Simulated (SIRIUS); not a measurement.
# ZrC (Fm-3m) in SIRIUS: equation of state, part 2 of 2

SIRIUS 7.10.0. Earlier steps stand in the parts before.

## 4. Single point, PBE, 12.96 Å³/atom (volume scaled by 0.98)

The input, sirius.json:

```json
{
  "control": {
    "processing_unit": "cpu",
    "verbosity": 2,
    "num_bands_to_print": 15,
    "print_forces": true,
    "print_stress": true
  },
  "parameters": {
    "electronic_structure_method": "pseudopotential",
    "xc_functionals": ["XC_GGA_X_PBE", "XC_GGA_C_PBE"],
    "gk_cutoff": 9.1,
    "pw_cutoff": 18.2,
    "ngridk": [10, 10, 10],
    "shiftk": [0, 0, 0],
    "smearing": "fermi_dirac",
    "smearing_width": 0.0018374661,
    "num_bands": 15,
    "num_mag_dims": 0,
    "num_dft_iter": 100,
    "energy_tol": 1e-08,
    "density_tol": 1e-06
  },
  "iterative_solver": {
    "type": "davidson",
    "min_tolerance": 1e-10
  },
  "mixer": {
    "type": "anderson",
    "beta": 0.7,
    "max_history": 8
  },
  "settings": {
    "tol_ne": 1e-10
  },
  "unit_cell": {
    "lattice_vectors": [
      [0.0, 4.439206734718, 4.439206734718],
      [4.439206734718, 0.0, 4.439206734718],
      [4.439206734718, 4.439206734718, 0.0]
    ],
    "atom_coordinate_units": "lattice",
    "atom_types": ["Zr", "C"],
    "atom_files": {
      "Zr": "Zr.json",
      "C": "C.json"
    },
    "atoms": {
      "Zr": [
        [0.5, 0.5, 0.5]
      ],
      "C": [
        [0.0, 0.0, 0.0]
      ]
    }
  }
}
```

Potentials or basis: PseudoDojo 0.4.1 PBE standard (scalar relativistic).

Launch:

```console
$ upf_to_json Zr.upf
$ upf_to_json C.upf
$ OMP_NUM_THREADS=1 sirius.scf --input=sirius.json --output=out.json --task=0
```

Output:

```text
[info] SIRIUS version : 7.10.0
[info] number of MPI ranks           : 1
[info] MPI grid                      : 1 1
[info] maximum number of OMP threads : 1
[fft] FFT context for density and potential
[fft] =====================================
[fft]   comm size                             : 1
[fft]   plane wave cutoff                     : 18.2
[fft]   grid size                             : 40 40 40   total : 64000
[fft]   grid limits                           : -19 20   -19 20   -19 20
[fft]   number of G-vectors within the cutoff : 8967
[fft]   local number of G-vectors             : 8967
[fft]   number of G-shells                    : 510
[fft] FFT context for coarse grid
[fft] =====================================
[fft]   comm size                             : 1
[fft]   plane wave cutoff                     : 18.2
[fft]   grid size                             : 40 40 40   total : 64000
[... 491 lines left out ...]
[ground_state]     0.000000-12270.955822   -0.000000
[ground_state]     0.000000   -0.000000-12270.955822
[ground_state] === stress_us_nl ===
[ground_state] -12270.955822    0.000000    0.000000
[ground_state]     0.000000-12270.955822   -0.000000
[ground_state]     0.000000   -0.000000-12270.955822
[ground_state] === stress_total ===
[ground_state]   -16.347202    0.000000    0.000000
[ground_state]     0.000000  -16.347202   -0.000000
[ground_state]     0.000000   -0.000000  -16.347202
[ground_state] ==== total Forces in Ha/bohr =====
[ground_state] atom:    0, force:       0.0000000      0.0000000      0.0000000
[ground_state] atom:    1, force:       0.0000000      0.0000000      0.0000000
[ground_state] ==== ultrasoft contribution from Qij =====
[ground_state] atom:    0, force:       0.0000000      0.0000000      0.0000000
[ground_state] atom:    1, force:       0.0000000      0.0000000      0.0000000
[ground_state] ==== non-local contribution from Beta-projector =====
[ground_state] atom:    0, force:       0.0000000      0.0000000      0.0000000
[ground_state] atom:    1, force:       0.0000000      0.0000000      0.0000000
[ground_state] ==== contribution from local potential =====
[ground_state] atom:    0, force:       0.0000000      0.0000000      0.0000000
[ground_state] atom:    1, force:       0.0000000      0.0000000      0.0000000
[ground_state] ==== contribution from core density =====
[ground_state] atom:    0, force:       0.0000000      0.0000000      0.0000000
[ground_state] atom:    1, force:       0.0000000      0.0000000      0.0000000
[ground_state] ==== Ewald forces from ions =====
[ground_state] atom:    0, force:       0.0000000      0.0000000      0.0000000
[ground_state] atom:    1, force:       0.0000000      0.0000000      0.0000000
[~DFT_ground_state] local op. applied: 27839
[~DFT_ground_state] evp. work count: 7062.36
[~DFT_ground_state] number of iterative solver steps: 1900
```

What came out:

| Property | Result |
| --- | --- |
| Free energy | -1543.1011 eV |
| Pressure | 1.6 GPa |
| Band gap on the k mesh | none (metal or under the smearing width) |

## 5. Single point, PBE, 13.49 Å³/atom (volume scaled by 1.02)

Edit sirius.json of step 4 so:

```diff
@@ -37,5 +37,5 @@
     "lattice_vectors": [
-      [0.0, 4.439206734718, 4.439206734718],
-      [4.439206734718, 0.0, 4.439206734718],
-      [4.439206734718, 4.439206734718, 0.0]
+      [0.0, 4.498800513419, 4.498800513419],
+      [4.498800513419, 0.0, 4.498800513419],
+      [4.498800513419, 4.498800513419, 0.0]
     ],
```

Launch:

```console
$ upf_to_json Zr.upf
$ upf_to_json C.upf
$ OMP_NUM_THREADS=1 sirius.scf --input=sirius.json --output=out.json --task=0
```

The run converged. Its results:

```yaml
Free_energy: -1543.0835 eV
Pressure: -6.8 GPa
Band_gap_on_the_k_mesh: none (metal or under the smearing width)
```

## 6. Single point, PBE, 13.76 Å³/atom (volume scaled by 1.04)

Edit sirius.json of step 5 so:

```diff
@@ -37,5 +37,5 @@
     "lattice_vectors": [
-      [0.0, 4.498800513419, 4.498800513419],
-      [4.498800513419, 0.0, 4.498800513419],
-      [4.498800513419, 4.498800513419, 0.0]
+      [0.0, 4.528014322293, 4.528014322293],
+      [4.528014322293, 0.0, 4.528014322293],
+      [4.528014322293, 4.528014322293, 0.0]
     ],
```

Potentials or basis: PseudoDojo 0.4.1 PBE standard (scalar relativistic).

Launch:

```console
$ upf_to_json Zr.upf
$ upf_to_json C.upf
$ OMP_NUM_THREADS=1 sirius.scf --input=sirius.json --output=out.json --task=0
```

It converged, with:

```yaml
Free_energy: -1543.0551 eV
Pressure: -10.4 GPa
Band_gap_on_the_k_mesh: none (metal or under the smearing width)
```

## 7. Single point, PBE, 14.02 Å³/atom (volume scaled by 1.06)

Edit sirius.json of step 6 so:

```diff
@@ -37,5 +37,5 @@
     "lattice_vectors": [
-      [0.0, 4.528014322293, 4.528014322293],
-      [4.528014322293, 0.0, 4.528014322293],
-      [4.528014322293, 4.528014322293, 0.0]
+      [0.0, 4.556855955466, 4.556855955466],
+      [4.556855955466, 0.0, 4.556855955466],
+      [4.556855955466, 4.556855955466, 0.0]
     ],
```

Launch:

```console
$ upf_to_json Zr.upf
$ upf_to_json C.upf
$ OMP_NUM_THREADS=1 sirius.scf --input=sirius.json --output=out.json --task=0
```

The run converged. Its results:

```yaml
Free_energy: -1543.0154 eV
Pressure: -13.7 GPa
Band_gap_on_the_k_mesh: none (metal or under the smearing width)
```

## 8. Equation of state, PBE

No new run: the results of the series are fitted here.

Results:

```yaml
Equilibrium_volume: 13.06 Å³/atom
Bulk_modulus: 222 GPa
Pressure_derivative_of_the_bulk_modulus: 4.1
```

Energy against volume, from the lowest point:
| volume (Å³/atom) | energy (meV/atom) |
| --- | --- |
| 12.434 | 22.09 |
| 12.699 | 6.77 |
| 12.963 | 0.00 |
| 13.228 | 0.93 |
| 13.493 | 8.82 |
| 13.757 | 23.00 |
| 14.022 | 42.83 |
